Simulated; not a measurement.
## OsO2: relaxation of cell and atoms with PBE

The system is OsO2.

```
CELL_PARAMETERS angstrom
4.50030 0.00000 0.00000
0.00000 4.50030 0.00000
0.00000 0.00000 3.18390
ATOMIC_POSITIONS crystal
Os 0.50000 0.50000 0.50000
Os 0.00000 0.00000 0.00000
O 0.80810 0.19190 0.50000
O 0.69190 0.69190 0.00000
O 0.19190 0.80810 0.50000
O 0.30810 0.30810 0.00000
```

```json
{
 "Program": "unnamed code",
 "Task": "relaxation of cell and atoms",
 "Functional": "PBE",
 "Potentials or basis": "built-in PAW",
 "Cutoff": "420 eV (not typed: the program's choice for these potentials)",
 "k mesh": "5 × 5 × 6",
 "Occupations": "fermi-dirac, width 0.05 eV",
 "Spin": "no spin polarisation",
 "Target pressure": "5 GPa",
 "Target pressure (GPa)": "5"
}
```

The relaxed volume is 10.68 Å³/atom, the relaxed cell is a = 4.475 Å, b = 4.475 Å, c = 3.198 Å, α = 90.00°, β = 90.00°, γ = 90.00° and the space group after relaxing (to 0.05 Å) is P4_2/mnm (No. 136). The energy change on relaxing (the enthalpy is what falls) is +1.2 meV/atom. The ionic steps are 7 and the pressure after relaxing is 5.0 GPa. The band gap on the k mesh is none (metal or under the smearing width).

The path:
```csv
step,energy change (eV),largest force (eV/Å),volume (Å³)
1,0.0000,0.0099,64.48
2,0.0060,0.0290,64.05
3,0.0054,0.0080,64.06
4,0.0053,0.0039,64.07
5,0.0069,0.0039,64.07
6,0.0073,0.0000,64.05
7,0.0073,0.0000,64.05
```

Final structure:
```
Os O
1.0
     4.47512    0.00000    0.00000
     0.00000    4.47512    0.00000
     0.00000    0.00000    3.19829
Os O
2 4
Direct
  0.50000 0.50000 0.50000
  0.00000 0.00000 0.00000
  0.80886 0.19114 0.50000
  0.69114 0.69114 0.00000
  0.19114 0.80886 0.50000
  0.30886 0.30886 0.00000
```

Levels at points of the mesh, in eV from the Fermi level:
| k point | band 26 | band 27 | band 28 | band 29 | band 30 | band 31 |
| --- | --- | --- | --- | --- | --- | --- |
| (0.00, 0.00, 0.00) | -1.29 | -1.29 | -1.24 | -1.14 | 2.16 | 2.18 |
| (0.00, 0.00, -0.50) | -0.73 | 0.13 | 0.13 | 1.01 | 1.01 | 3.40 |

Run time: 11 s on 2 threads of Intel(R) Xeon(R) Processor @ 2.70GHz (shared host), peak memory 0.4 GiB.

Caveat: the plane-wave basis is chosen anew once the cell has moved, so the energies of steps on either side of that aren't comparable; the pressure holds a Pulay correction of +0.7 GPa for the finite cutoff. Spin-orbit coupling is left out, which matters for the levels of Os.
